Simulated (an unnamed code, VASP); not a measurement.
# Two plane-wave programs on Sr3SnO

```xyz
5
Lattice="5.1874 0.0000 0.0000 0.0000 5.1874 0.0000 0.0000 0.0000 5.1874" Properties=species:S:1:pos:R:3 pbc="T T T"
Sn    0.0000    0.0000    0.0000
Sr    2.5937    2.5937    0.0000
Sr    2.5937    0.0000    2.5937
Sr    0.0000    2.5937    2.5937
O     2.5937    2.5937    2.5937
```

Change from the starting cell: volume scaled by 1.04.

Alike in both runs: task single point; functional PBE; k mesh 5 × 5 × 5; occupations fermi-dirac, width 0.05 eV; no spin polarisation.

|  | VASP | unnamed code |
| --- | --- | --- |
| version | VASP 6.6.1 | unnamed code |
| potentials or method | VASP PAW PBE potentials, release 64 (Sn_d, Sr_sv, O) | unnamed-code PAW |
| plane-wave cutoff (eV) | 520 | 420 |
| valence electrons in the cell | 50 | 50 |

```csv
,VASP,unnamed code,unnamed code less VASP
gap on the k mesh at the Fermi level (eV),none,none,-
pressure (GPa),-0.2,-0.4,-0.16
```

A gap of «none» marks a metal or a gap that the smearing closes.

How long it took:

- unnamed code: 2 s of wall time on 2 threads of an Arm Neoverse V1, started by `dft run input.yaml --threads 2 --pin off --max-ram 5120MiB --backend cpu --events-out ev --progress --plain --runs-dir out`.

Each run was timed once on a host shared with other jobs, which can slow it. A run may also have computed things that aren't shown. The unnamed code was a development build. These times show the scale of the cost.
